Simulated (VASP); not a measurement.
Crystal: SrSi3Au.

```
Au Sr Si
1.0
    -2.21381    2.21381    4.95485
     2.21381   -2.21381    4.95485
     2.21381    2.21381   -4.95485
Au Sr Si
1 1 3
Cartesian
  0.0000 0.0000 6.2752
  0.0000 0.0000 9.9005
  0.0000 2.2138 2.5352
  2.2138 0.0000 2.5352
  0.0000 0.0000 3.7512
```

The cell is a database's computed one.

```yaml
Program: VASP 6.6.1
Task: relaxation of cell and atoms
Functional: BLYP
Dispersion: D3
Potentials_or_basis: VASP PAW PBE potentials, release 64 (Au, Sr_sv, Si)
Cutoff: 600 eV
k_mesh: 9 × 9 × 9
Occupations: fermi-dirac, width 0.05 eV
Spin: no spin polarisation
```

At the start: pressure 2.3 GPa; volume 19.43 Å³/atom.

Task: Where does the relaxation end?

Result: Over 10 steps the energy falls by 5.2 meV/atom and the volume is 19.98 Å³/atom (+2.8 %); space group I4mm (No. 107, to 0.05 Å).

The path:
| step | energy change (eV) | largest force (eV/Å) | pressure (GPa) | volume (Å³) |
| --- | --- | --- | --- | --- |
| 1 | 0.0000 | 0.2224 | 2.28 | 97.13 |
| 2 | -0.0220 | 0.0712 | -0.78 | 101.07 |
| 3 | -0.0240 | 0.0955 | -0.13 | 100.16 |
| 4 | -0.0252 | 0.0478 | -0.06 | 100.03 |
| 5 | -0.0256 | 0.0322 | 0.01 | 99.91 |
| 6 | -0.0257 | 0.0183 | -0.01 | 99.93 |
| 7 | -0.0257 | 0.0072 | -0.03 | 99.94 |
| 8 | -0.0257 | 0.0050 | 0.01 | 99.88 |
| 9 | -0.0257 | 0.0045 | 0.04 | 99.84 |
| 10 | -0.0258 | 0.0028 | 0.00 | 99.89 |

Final structure:
```
Au Sr Si
1.0
    -2.23147    2.23147    5.01522
     2.23147   -2.23147    5.01522
     2.23147    2.23147   -5.01522
Au Sr Si
1 1 3
Cartesian
  0.0000 0.0000 6.3373
  0.0000 0.0000 10.0049
  0.0000 2.2315 2.5842
  2.2315 0.0000 2.5842
  0.0000 0.0000 3.7912
```

Caveat: the PAW data sets were made with another functional, which shifts forces and pressure a little; pairwise dispersion overbinds metals, which lowers pressure and volume.

Timing: the BLYP+D3 cell relaxation behind this (5 atoms in its input) took 28 min of wall time on one MPI rank of AMD EPYC 7R13 (Zen 3). The command was `mpirun -np 1 vasp_std > vasp.out`. The host was shared, so the time is rough.
